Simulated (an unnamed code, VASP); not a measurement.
**Two plane-wave programs on TlCl**

File INCAR:

```
SYSTEM = TlCl
PREC = Accurate
ENCUT = 520
EDIFF = 1E-6
ISMEAR = 0
SIGMA = 0.05
LREAL = .False.
LASPH = .True.
NELM = 60
ALGO = Fast
ISIF = 2
LWAVE = .False.
LCHARG = .False.
GGA = PE
IVDW = 12
NBANDS = 17
```

KPOINTS

```
regular mesh
0
Gamma
  8 8 8
  0 0 0
```

File POSCAR:

```
TlCl
1.0
    3.8340000000      0.0000000000      0.0000000000
    0.0000000000      3.8340000000      0.0000000000
    0.0000000000      0.0000000000      3.8915100000
Tl Cl
1 1
Direct
    0.0000000000      0.0000000000      0.0000000000
    0.5000000000      0.5000000000      0.5000000000
```

Input for the unnamed code:

```yaml
crystal:
  lattice:
    - [3.834, 0.0, 0.0]
    - [0.0, 3.834, 0.0]
    - [0.0, 0.0, 3.89151]
  atoms:
    - { symbol: Tl, position: [0.0, 0.0, 0.0] }
    - { symbol: Cl, position: [0.5, 0.5, 0.5] }
basis:
  ecutwfc: 420
kpoints:
  mp_grid: { grid: [8, 8, 8] }
hamiltonian:
  xc: pbe
  dispersion: d3bj
scf:
  occupations: { method: gaussian, width: 0.05 }
output:
  forces: true
  stress: true
  eigenvalues: true
```

Change from the starting cell: strain +0.000 along x and y, +0.015 along z, atoms carried along.

Alike in both runs: task single point; functional PBE; dispersion D3(BJ); k mesh 8 × 8 × 8; occupations gaussian, width 0.05 eV; no spin polarisation.

|  | VASP | unnamed code |
| --- | --- | --- |
| version | VASP 6.6.1 | unnamed code |
| potentials or method | VASP PAW PBE potentials, release 64 (Tl_d, Cl) | scalar-relativistic, plane waves, PAW |
| plane-wave cutoff (eV) | 520 | 420 |
| valence electrons in the cell | 20 | 20 |

|  | VASP | unnamed code | unnamed code less VASP |
| --- | --- | --- | --- |
| gap on the k mesh at the Fermi level (eV) | 2.07 | 2.06 | -0.007 |
| least direct gap on the mesh (eV) | 2.10 | 2.09 | -0.007 |
| pressure (GPa) | 1.0 | 1.1 | +0.07 |
| largest component of the traceless stress (GPa) | 0.31 | 0.31 | 0.000 |

The unnamed code warned: «dispersion_switch_in_reach».

Caveats: spin-orbit coupling is left out, which as a rule narrows the gap of such compounds by several tenths of an eV. A k mesh can miss the band edges.
